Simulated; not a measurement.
# Equilibrium volume of MgPd by functional

```xyz
2
Lattice="3.1600 0.0000 0.0000 0.0000 3.1600 0.0000 0.0000 0.0000 3.1600" Properties=species:S:1:pos:R:3 pbc="T T T"
Mg    0.0000    0.0000    0.0000
Pd    1.5800    1.5800    1.5800
```

The conventional cell has a = 3.160 Å, b = 3.160 Å, c = 3.160 Å, α = 90.00°, β = 90.00°, γ = 90.00°. Mg (atom 1) is surrounded by 8 Pd at 2.74 Å. Pd (atom 2) is surrounded by 8 Mg at 2.74 Å.

The cell is COD entry 1538006, as deposited and not checked against the literature; nothing was relaxed.

Spin polarisation is left out, and whether a magnetic state lies lower isn't shown here.

All-electron LAPW, scalar-relativistic.

Numerical set-up: a Γ-centred 12×12×12 k mesh, Fermi–Dirac smearing of 0.03 eV, basis error target 1 meV/atom, no spin polarisation.

With PBE, a Birch–Murnaghan fit over five volumes gives V0 = 16.16 Å³/atom, B0 = 94.3 GPa and B0′ = 4.58. At the listed cell (15.78 Å³/atom) the functionals give these pressures:

| functional | P (GPa) |
| --- | --- |
| PBE | 2.37 |
| LDA | -5.72 |
| PBEsol | -1.80 |
| r²SCAN | -0.69 |

(1) Taking the stiffness at this cell, B = B0 + B0′P = 105.2 GPa, to hold for all functionals, estimate each one's zero-pressure volume for this shape.

(2) A second LDA run at V/V(cell) = 1.04 gives -8.91 GPa. Use both LDA points to improve its estimate.

(3) A second r²SCAN run at V/V(cell) = 1.04 gives -4.30 GPa. Use both r²SCAN points to improve its estimate.

Results:

(1) Murnaghan's form from the cell, V0 = V (1 − B0′P/B)^(−1/B0′), gives LDA 15.03, PBEsol 15.52, r²SCAN 15.68 Å³/atom, against 16.16 for PBE; in length, LDA -2.4 %, PBEsol -1.3 %, r²SCAN -1.0 % from PBE. Each functional's own stiffness differs, by 20 to 30 % at times, and the shifts of volume are uncertain by as much.

(2) The mean modulus over that step is −ΔP/Δln V = 81 GPa. A Murnaghan curve with the same B0′ through both points has B0 = 115 GPa and V0 = 14.91 Å³/atom, which replaces the first estimate of 15.03.

(3) The mean modulus over that step is −ΔP/Δln V = 92 GPa. A Murnaghan curve with the same B0′ through both points has B0 = 104 GPa and V0 = 15.67 Å³/atom, which confirms the first estimate of 15.68.

Cost: 10 timed runs behind this (inputs of 2 atoms) took 11 to 18 s of wall time each (median 14 s), on one thread of Arm Neoverse V1 (where recorded). Launch command of the longest: `dft run input.yaml --threads 1 --pin off --max-ram 2048MiB --backend cpu --events-out ev --progress --plain --runs-dir out`. Some hosts were shared with other jobs. The program was a development build.
